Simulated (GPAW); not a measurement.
Input of a GPAW 26.7.0 run:

Contents of run.py:

```python
from ase import Atoms
from ase.dft.bandgap import bandgap
from ase.io import write
from gpaw import GPAW, PW

atoms = Atoms(['Ga', 'Al', 'N', 'N'],
              cell=[[3.1452826441, 0.0, 0.0],
                    [-1.572641322, 2.7238946718, 0.0],
                    [0.0, 0.0, 5.09689373]],
              scaled_positions=[[0.6666666667, 0.3333333333, 0.49717421],
                                [0.0, 0.0, 0.99926377],
                                [0.0, 0.0, 0.62815839],
                                [0.6666666667, 0.3333333333, 0.11180364]],
              pbc=True)

calc = GPAW(mode=PW(800),
            xc='TB09',
            kpts={'size': (8, 8, 4), 'gamma': True},
            occupations={'name': 'fermi-dirac', 'width': 0.05},
            nbands=18,
            convergence={'density': 1e-05, 'energy': 1e-05},
            eigensolver='cg',
            maxiter=150,
            txt='gpaw.txt')
atoms.calc = calc
energy = atoms.get_potential_energy()
calc.write('gs.gpw')
write('result.traj', atoms)
print('Fermi level:', round(calc.get_fermi_level(), 4), 'eV')
print(f'Gap: {bandgap(calc)[0]:.4f} eV, direct: {bandgap(calc, direct=True)[0]:.4f} eV')
```

Potentials or basis: GPAW PAW data sets for LDA (gpaw-data 1.2.1), pw.

The run is started by

```sh
$ OMP_NUM_THREADS=1 python run.py
```

Problem. What does it give for the band gap on the k mesh?

Solution. 4.34 eV, direct.

Caveat: a model potential gives levels but no total energy.

The TB-mBJ single point behind this (4 atoms in its input) took 1.9 min of wall time on one thread of Arm Neoverse V2. The host was shared, so the time is rough.
